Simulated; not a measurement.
**Cu under changes of volume**

One of the cells (11.436 Å³/atom); the others are scaled copies at fixed shape and fractional positions:

```xyz
2
Lattice="2.5341 0.0000 0.0000 -1.2670 2.1946 0.0000 0.0000 0.0000 4.1126" Properties=species:S:1:pos:R:3 pbc="T T T"
Cu    1.2670    0.7315    3.0844
Cu    0.0000    1.4631    1.0281
```

This isn't the form of Cu at room conditions, which is fcc.

- Program: an electronic-structure code
- Functional: r2SCAN
- Potentials or basis: all-electron LAPW, scalar-relativistic
- Cutoff: 304 eV (chosen from the basis error)
- Basis error allowed: 0.001 eV/atom
- k mesh: 12 × 12 × 7
- Occupations: fermi-dirac, width 0.05 eV
- Spin: no spin polarisation

```csv
volume (Å³/atom),energy over the lowest point (meV/atom),pressure (GPa)
10.749,24.63,11.9
10.978,10.76,7.6
11.207,?,?
11.436,0.00,0.3
11.664,1.80,-2.8
11.893,7.76,-5.5
12.122,17.34,-7.8
```

Q: What does the run at 11.207 Å³/atom give?

A: Energy over the lowest point 2.78 meV/atom; pressure 3.7 GPa.

Worked out: A Birch-Murnaghan fit of order 3 (a polynomial in V^(-2/3)) to the other rows has its minimum at 11.45 Å³/atom with B0 = V·E''(V) = 160 GPa and B' = 4.9 at fixed shape and positions, which overstates the stiffness. It gives 2.77 meV/atom at 11.207 Å³/atom, against the run's 2.78, and -dE/dV = 3.7 GPa, against 3.7.

Energies are extrapolated to zero smearing.

Time and hardware: 7 timed runs behind this (r2SCAN single point; inputs of 2 atoms) took 11 to 13 s of wall time each (median 12 s), on one thread of AMD EPYC 7R43 (Zen 3). Launch command: `dft run input.yaml --threads 1 --pin off --max-ram 3072MiB --backend cpu --events-out ev --progress --plain --runs-dir out`. The hosts were shared with other jobs. The program was a development build.
